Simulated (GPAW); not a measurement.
Wanted: an ASE script for a GPAW 26.7.0 run.

* Task: relaxation of cell and atoms
* Functional: PBE
* Potentials or basis: GPAW PAW data sets (gpaw-data 1.2.1)
* Cutoff: 800 eV
* Basis: pw
* k mesh: 7 × 7 × 3
* Occupations: fermi-dirac, width 0.05 eV
* Spin: no spin polarisation
* Target pressure: 2 GPa
* Maxiter: 150
* Optimizer: BFGS
* Fmax: 0.02 eV/Å
* Max steps: 60
* Target pressure: 2 GPa
* Convergence: density=1e-05 forces=0.0001

The system is Al2O3.

```
CELL_PARAMETERS angstrom
3.01748 0.00000 0.00000
-1.50874 2.61322 0.00000
0.00000 0.00000 7.57464
ATOMIC_POSITIONS crystal
Al 0.00000 0.00000 0.72205
Al 0.00000 0.00000 0.27795
O 0.00000 0.00000 0.50000
O 0.66667 0.33333 0.80055
O 0.33333 0.66667 0.19945
```

Measurements of this composition are mostly on another form, of space group No. 167.

These files were run (other wordings do the same):

run.py

```python
from ase import Atoms
from ase.filters import FrechetCellFilter
from ase.io import write
from ase.optimize import BFGS
from ase.units import GPa
from gpaw import GPAW, PW

atoms = Atoms(['Al', 'Al', 'O', 'O', 'O'],
              cell=[[3.017482544, 0.0, 0.0],
                    [-1.508741272, 2.6132165386, 0.0],
                    [0.0, 0.0, 7.5746360022]],
              scaled_positions=[[0.0, 0.0, 0.722049],
                                [0.0, 0.0, 0.277951],
                                [0.0, 0.0, 0.5],
                                [0.6666666667, 0.3333333333, 0.800546],
                                [0.3333333333, 0.6666666667, 0.199454]],
              pbc=True)

calc = GPAW(mode=PW(800),
            xc='PBE',
            kpts={'size': (7, 7, 3), 'gamma': True},
            occupations={'name': 'fermi-dirac', 'width': 0.05},
            nbands=24,
            convergence={'density': 1e-05, 'forces': 0.0001},
            maxiter=150,
            txt='gpaw.txt')
atoms.calc = calc
opt = BFGS(FrechetCellFilter(atoms, scalar_pressure=2 * GPa), trajectory='relax.traj', logfile='-')
done = opt.run(fmax=0.02, steps=60)
calc.write('gs.gpw')
write('result.traj', atoms)
print('Converged:', done)
print('Cell:', atoms.cell.cellpar().round(4))
print('Volume:', round(atoms.get_volume(), 4))
print(atoms.get_scaled_positions().round(5))
```

Potentials or basis: GPAW PAW data sets (gpaw-data 1.2.1), pw.

The run is started by

```bash
$ OMP_NUM_THREADS=1 python run.py
```

It gave:

```
Relaxed volume                                         : 11.87 Å³/atom
Relaxed cell                                           : a = 3.008 Å, b = 3.008 Å, c = 7.575 Å, α = 90.00°, β = 90.00°, γ = 120.00°
Space group after relaxing (to 0.05 Å)                 : P-3m1 (No. 164)
Energy change on relaxing (the enthalpy is what falls) : +0.7 meV/atom
Ionic steps                                            : 7
Pressure after relaxing                                : 1.9 GPa
Largest force after relaxing                           : 0.012 eV/Å
Band gap on the k mesh                                 : 2.35 eV, direct
```

Caveat: the real-space grid changes only in steps as the cell moves.

It took 2.6 min on 1 thread of Arm Neoverse V1 (shared host), peak memory 0.22 GiB.
